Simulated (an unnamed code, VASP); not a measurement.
V in VASP and in the unnamed code

```
V
1.0
     1.90828    1.90828    0.00000
    -1.90828    1.90828    0.00000
     0.00000    0.00000    3.81656
V
2
Cartesian
  0.0000 0.0000 0.0000
  0.0000 1.9083 1.9083
```

Alike in both runs: task single point; functional PBE; k mesh 16 × 16 × 12; occupations gaussian, width 0.1 eV; no spin polarisation.

```csv
,VASP,unnamed code
version,VASP 6.6.1,unnamed code
potentials or method,"VASP PAW PBE potentials, release 64 (V_sv)","scalar-relativistic, plane waves, PAW"
plane-wave cutoff (eV),520,420
valence electrons in the cell,26,26
```

|  | VASP | unnamed code | unnamed code less VASP |
| --- | --- | --- | --- |
| gap on the k mesh at the Fermi level (eV) | none | none | - |
| pressure (GPa) | 0.3 | 0.0 | -0.26 |

A gap of «none» marks a metal or a gap that the smearing closes.

Caveats: the run breaks the cell's symmetry a little (VASP).

Run times:

- unnamed code: 12 s of wall time on 1 thread (processor not recorded), started by `dft run input.yaml --threads 1 --pin off --max-ram 1331MiB --backend cpu --events-out ev --progress --plain --runs-dir out`.

Each time is that of a single run on a host shared with other jobs, which can slow it. A run may also have computed things that aren't shown. The unnamed code was a development build. These times show the scale of the cost.
